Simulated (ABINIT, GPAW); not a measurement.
Given: the input of a run of GPAW 26.7.0 (ASE script) on SrC2. 

run.py

```python
from ase import Atoms
from ase.dft.bandgap import bandgap
from ase.io import write
from ase.units import GPa
from gpaw import GPAW, PW, setup_paths

setup_paths.insert(0, '.')

atoms = Atoms(['Sr', 'C', 'C'],
              cell=[[-2.05715, 2.05715, 3.383],
                    [2.05715, -2.05715, 3.383],
                    [2.05715, 2.05715, -3.383]],
              scaled_positions=[[0.0, 0.0, 0.0],
                                [0.588, 0.588, 0.0],
                                [0.412, 0.412, 0.0]],
              pbc=True)

calc = GPAW(mode=PW(800),
            xc='PBEsol',
            kpts={'size': (9, 9, 9), 'gamma': True},
            occupations={'name': 'fermi-dirac', 'width': 0.05},
            nbands=19,
            convergence={'density': 1e-05, 'energy': 1e-05},
            maxiter=150,
            txt='gpaw.txt')
atoms.calc = calc
energy = atoms.get_potential_energy()
forces = atoms.get_forces()
stress = atoms.get_stress()
calc.write('gs.gpw')
write('result.traj', atoms)
print(f'Energy: {energy:.6f} eV')
print('Forces (eV/A):')
print(forces.round(4))
print('Stress (GPa):', (stress / GPa).round(3))
print('Fermi level:', round(calc.get_fermi_level(), 4), 'eV')
print(f'Gap: {bandgap(calc)[0]:.4f} eV, direct: {bandgap(calc, direct=True)[0]:.4f} eV')
```

Potentials or basis: PAW data sets generated in the run's folder for this functional, pw.

Launch:

```bash
$ gpaw-setup -f PBEsol C Sr
$ OMP_NUM_THREADS=1 python run.py
```

Question: Set up the same calculation for ABINIT 10.8.3 (patched build). Potentials or basis there: PseudoDojo NC SR PBEsol v0.4.1 standard, cutoff 1116 eV.

Answer: As run (cutoffs and basis follow the program's own potentials, and thresholds, step limits or extra output files can differ):

run.abi

```
# Pseudopotentials
pp_dirpath "./"
pseudos "Sr.upf, C.upf"

# Structure
acell 8.431741389 8.431741389 8.431741389
rprim
    -0.4610494936     0.4610494936     0.7581996630
     0.4610494936    -0.4610494936     0.7581996630
     0.4610494936     0.4610494936    -0.7581996630
ntypat 2
znucl 38 6
natom 3
typat 1 2 2
xcart
     0.0000000000     0.0000000000     0.0000000000
     0.0000000000     0.0000000000     3.9784080000
     0.0000000000     0.0000000000     2.7875920000 Angstrom

# Plane-wave basis
ecut 1115.666836 eV

# k points
kptopt 1
ngkpt 9 9 9
nshiftk 1
shiftk 0.0 0.0 0.0

# Exchange and correlation
ixc -116133

# Bands and occupations
nband 13
occopt 3
tsmear 0.00183747

# SCF cycle
nstep 100
tolvrs 1.0e-10

# Output
iomode 3
prtwf 0
prteig 0
prtebands 0
prtden 1
prtvha 1
prtvclmb 1
prtpot 1
prtelf 1
```

Potentials or basis: PseudoDojo NC SR PBEsol v0.4.1 standard.

Run with:

```bash
$ mpirun --bind-to none -np 4 abinit run.abi > log 2>&1
```

Both were run:

|  | GPAW | ABINIT |
| --- | --- | --- |
| Pressure | 5.2 GPa | 5.2 GPa |
| Largest force | 6.717 eV/Å | 6.851 eV/Å |

Pressure is positive in compression.

Wall-clock times with 3 atoms in the input: PBEsol single point in GPAW, 84 s on one thread of Arm Neoverse V2. The hosts were shared with other jobs, which can slow a run.
